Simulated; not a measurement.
# Calculated 33S NMR of the central transition for KH2SNO3

Cell: a Materials Project structure (computed, not necessarily an observed phase), taken as it stands.

Space group Pbcm (No. 57); a = 6.0309, b = 8.4847, c = 8.3408 Å.

| site | Wyckoff | site symmetry | x | y | z |
| --- | --- | --- | --- | --- | --- |
| K | 4c | 2.. | 0.6649 | 0.7500 | 0.0000 |
| H | 8e | 1 | 0.2412 | 0.6220 | 0.1499 |
| S | 4d | ..m | 0.1779 | 0.8615 | 0.2500 |
| N | 4d | ..m | 0.2937 | 0.6821 | 0.2500 |
| O21 | 4d | ..m | 0.9342 | 0.8454 | 0.2500 |
| O25 | 8e | 1 | 0.2621 | 0.9340 | 0.3978 |

One atom of each set is listed.

The numbers come from a DFT calculation (r2SCAN, plane waves and PAW, scalar-relativistic, 500 eV cutoff, Γ-centred 4×3×3 k-points, Fermi–Dirac smearing 0.02 eV).

33S has I = 3/2 and Q = -69.40 mb (Pyykkö 2018); at 23.5 T its Larmor frequency is ν₀ = 76.9 MHz. Only the quadrupole interaction is simulated: positions count from each site's isotropic chemical shift, and J coupling is left out, as are shift anisotropy and dipolar coupling, which fast spinning averages.

Simulated pattern of one S site (fast magic-angle spinning, Gaussian broadening 0.6 kHz):

| offset (kHz) | height |
| --- | --- |
| -17.32 | 0 |
| -16.79 | 2 |
| -16.26 | 6 |
| -15.73 | 6 |
| -15.20 | 7 |
| -14.67 | 7 |
| -14.13 | 7 |
| -13.60 | 7 |
| -13.07 | 7 |
| -12.54 | 8 |
| -12.01 | 8 |
| -11.48 | 10 |
| -10.95 | 32 |
| -10.42 | 63 |
| -9.89 | 84 |
| -9.36 | 69 |
| -8.83 | 55 |
| -8.30 | 50 |
| -7.77 | 48 |
| -7.24 | 46 |
| -6.71 | 46 |
| -6.18 | 47 |
| -5.65 | 48 |
| -5.12 | 51 |
| -4.59 | 55 |
| -4.06 | 63 |
| -3.53 | 80 |
| -3.00 | 100 |
| -2.46 | 79 |
| -1.93 | 47 |
| -1.40 | 7 |
| -0.87 | 0 |

(1) Which |C_Q| and η does the pattern imply?

Results:

(1) The pattern spans 14.8 kHz before broadening and its centre of gravity is at -6.66 kHz, which fixes P_Q; the places of the horns and steps fix η. That gives P_Q = 4.53 MHz, |C_Q| = 4.51 MHz and η = 0.13. The sign of C_Q can't be read from the pattern.

At S V_zz points along its one bond to N (within 7°).

The largest force is 0.5 eV/Å, so the atoms aren't at the calculated equilibrium and relaxing them would move these values.

Hardware: 1 thread of Intel Xeon 6975P-C (Granite Rapids) (x86_64; 44 cores open to the job, memory cap 2.5 GiB, no GPU), a shared host with a load of 0.5 a core. Wall time 60 s, CPU time 60 s, peak memory 1.7 GiB.
